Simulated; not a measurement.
These are results of an electronic-structure code, DFT PBE, scalar-relativistic, plane waves, PAW, not measurements. All cells share a 420 eV cutoff and Γ-centred k meshes spaced at most about 0.3 Å⁻¹ (about 0.25 or finer for metals, 2π included). Spin is collinear in cells that carry moments; the others ran without spin or lost their moments.

Each guess is relaxed in cell and atoms at zero pressure, on a coarse mesh first where it starts far from rest and then on a converged one. The steps can't lower the symmetry of the start, but it can rise. Energies are static (0 K, no zero-point motion).

Two unrelaxed guesses for Sc₂Al:

A.

```yaml
crystal:
  lattice:
    - [4.62681, 0.00000, 0.00000]
    - [-2.31341, 4.00694, 0.00000]
    - [0.00000, 0.00000, 2.83333]
  atoms:
    - { symbol: Sc, position: [0.66667, 0.33333, 0.16667] }
    - { symbol: Sc, position: [0.33333, 0.66667, 0.83333] }
    - { symbol: Al, position: [0.00000, 0.00000, 0.50000] }
```

B.

```yaml
crystal:
  lattice:
    - [2.94557, 0.00000, 0.00000]
    - [-1.47279, 2.55094, 0.00000]
    - [0.00000, 0.00000, 13.98141]
  atoms:
    - { symbol: Sc, position: [0.33333, 0.66667, 0.83333] }
    - { symbol: Sc, position: [0.33333, 0.66667, 0.16667] }
    - { symbol: Sc, position: [0.33333, 0.66667, 0.50000] }
    - { symbol: Sc, position: [0.66667, 0.33333, 0.00000] }
    - { symbol: Al, position: [0.66667, 0.33333, 0.33333] }
    - { symbol: Al, position: [0.66667, 0.33333, 0.66667] }
```

Problem. Where do they end, and which end is lower?

Solution. A ends lower, by 100 meV/atom. A: P-3m1 at 17.5 Å³/atom → P-3m1 at 21.4 Å³/atom; B: P-6m2 at 17.5 Å³/atom → P-6m2 at 22.2 Å³/atom. Counting all near atoms (those within 1.25 times the shortest distance at each site; a plus sign parts nearer from farther groups), the end of A has Sc 14, Al 6+2+6 and the end of B has Sc 12, Al 12. End of A. Conventional cell: a = 4.789 Å, c = 3.230 Å. Around Sc lie 3 Al at 2.92 Å, 8 Sc at 3.08–3.34 Å and 3 Al at 3.59 Å; Al has 6 Sc at 2.92 Å, 2 Al at 3.23 Å and 6 Sc at 3.59 Å. End of B. Conventional cell: a = 3.226 Å, c = 14.752 Å. Sc on a site of symmetry 3m has 3 Al at 3.01 Å and 9 Sc at 3.23–3.24 Å; around Sc on a site of symmetry -6m2 lie 6 Al at 3.00 Å and 6 Sc at 3.23 Å; Al is surrounded by 6 Sc at 3.00–3.01 Å and 6 Al at 3.23 Å; 1 more site not described.

Ends held by symmetry can be saddle points. Neither end is the lowest form computed: that has the Ni2In type, space group P6_3/mmc (No. 194), is reached from a Materials Project cell and lies 130 meV/atom below the better end. The magnetic state reached may not be the lowest. Some candidate types were left out of the draw beforehand, so a known form may be missing.
